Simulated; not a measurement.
AlAs on a mismatched substrate

All numbers below come from DFT PBE, scalar-relativistic, plane waves, PAW. (420 eV cutoff, 12×12×4 k-mesh, Gaussian smearing of 0.02 eV, no spin polarisation)

Reference structure (relaxed):

```
Al As
1.0
     4.04165    0.00000    0.00000
    -2.02083    3.50017    0.00000
     0.00000    0.00000    6.64117
Al As
2 2
Direct
  0.33333 0.66667 0.00070
  0.66667 0.33333 0.50070
  0.33333 0.66667 0.37530
  0.66667 0.33333 0.87530
```

The a-b plane is strained alike in both directions, as on a substrate, while c and the atoms relax within the symmetry that the strain leaves. Stress is positive in compression; energies are free energies at the smearing used, per atom.

| strain (%) | c (Å) | σ in plane (GPa) | ΔE (meV/atom) |
| --- | --- | --- | --- |
| -3.0 | 6.7375 | 5.11 | 21.62 |
| -2.0 | 6.7040 | 3.31 | 9.45 |
| -1.0 | 6.6728 | 1.61 | 2.33 |
| +0.0 | 6.6412 | 0.01 | 0.00 |
| +1.0 | 6.6135 | -1.49 | 2.22 |
| +2.0 | 6.5858 | -2.88 | 8.71 |
| +3.0 | 6.5601 | -4.17 | 19.22 |

Task: Get the biaxial modulus twice, from the stresses and from the energies of the innermost pair.

Result: From stress: M = −Δσ/Δε = (1.61 − (-1.49)) / 0.020 = 155 GPa. Two in-plane directions each store σε/2, so the energy density is Mε²: M = (mean ΔE)/(V ε²) = 2.27 meV / (23.487 Å³ × 0.010²) × 0.16022 GPa Å³/meV = 155 GPa. The two agree.

Task: How well does Mε², with M from the stresses, predict the outermost points?

Result: 20.4 meV predicted against 21.6 computed at -3.0 %; 20.4 meV predicted against 19.2 computed at +3.0 %. Compression costs more than stretching, the usual sign of bonds that stiffen as they shorten.

Task: How does c respond, and up to what thickness can a film with 1 % or 2 % misfit stay coherent on a thick substrate?

Result: c answers with ε_c = −0.45 ε. In an isotropic solid that ratio is 2ν/(1 − ν), so ν = r/(2 + r) = 0.18. A film of thickness h stores Mε²h per area, 15.5 mJ/m² per nm at 1 %. The Matthews–Blakeslee balance for pure edge misfit dislocations, h = b/(8πf(1 + ν)) × (ln(h/b) + 1), with b taken as the in-plane vector a = 4.04 Å, solved by iteration, gives 4.7 nm at f = 1 % and 1.6 nm at 2 %. This is an isotropic estimate in which the moduli cancel; the real Burgers vector, glide system, anisotropy and slow kinetics can shift it by a factor of a few, mostly upward.

This wurtzite form isn't the usual stable structure of the compound.

Run times: 14 of the runs behind this (inputs of 4 atoms) took 8.6 to 48 s of wall time each (median 21 s), on one thread of Arm Neoverse V1 or Intel Xeon at 2.7 GHz. Of these: PBE single point, 8.6 s; PBE cell relaxation (6 runs), 32 to 48 s each. Launch command: `dft run input.yaml --threads 1 --pin off --max-ram 2560MiB --backend cpu --events-out ev --progress --plain --runs-dir out`. Each time covers all that its run computed. The hosts were shared with other jobs. The program was a development build.
